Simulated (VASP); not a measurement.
Runs of VASP 6.6.1 on Mo. The structure is cubic, space group Im-3m (No. 229). Conventional cell: a = 3.147 Å, b = 3.147 Å, c = 3.147 Å, α = 90.00°, β = 90.00°, γ = 90.00°. Mo (site symmetry m-3m) is surrounded by 8 Mo at 2.73 Å. 

```tsv
task	cell	gap on the mesh (eV)	pressure (GPa)
single point	a relaxed cell with its volume scaled by 0.91	none	32.6
single point	a relaxed cell with its volume scaled by 1.09	none	-20.1
single point	a relaxed cell with its volume scaled by 1.06	none	-14.4
single point	a relaxed cell with its volume scaled by 1.03	none	(b)
single point	a relaxed cell with its volume scaled by 0.97	none	(a)
relaxation of cell and atoms	relaxed	none	0.0
single point	a relaxed cell with its volume scaled by 0.94	none	20.0
```

Alike in all rows: level PBEsol; potentials or basis VASP PAW PBE potentials, release 64 (Mo_sv); no spin polarisation; k mesh 18 × 18 × 18; cutoff (eV) 520; smearing gaussian 0.1 eV.

**Question.** Estimate the missing entries.

**Answer.** (a) 9.3; (b) -7.8.

Caveats: the PAW data sets were made with another functional, which shifts forces and pressure a little (some runs); so large a pressure means that the cell lies far from this level's equilibrium, or that cutoff or potentials fall short (some runs); the potentials were made for another functional, which shifts forces and pressure (some runs); the pressure on the cell as given is tens of GPa (some runs).

A k mesh can miss the band edges, and the runs leave out spin-orbit coupling on Mo.

A gap of «none» marks a metal or a gap under the smearing width.

Wall-clock times: PBEsol single point (6 runs), 12 to 15 s each; PBEsol cell relaxation, 34 s. They ran on one MPI rank of Intel Xeon 6975P-C (Granite Rapids). Launch command: `mpirun -np 1 vasp_std > vasp.out`. This isn't a like-for-like benchmark. The hosts were shared with other jobs, which can slow a run.
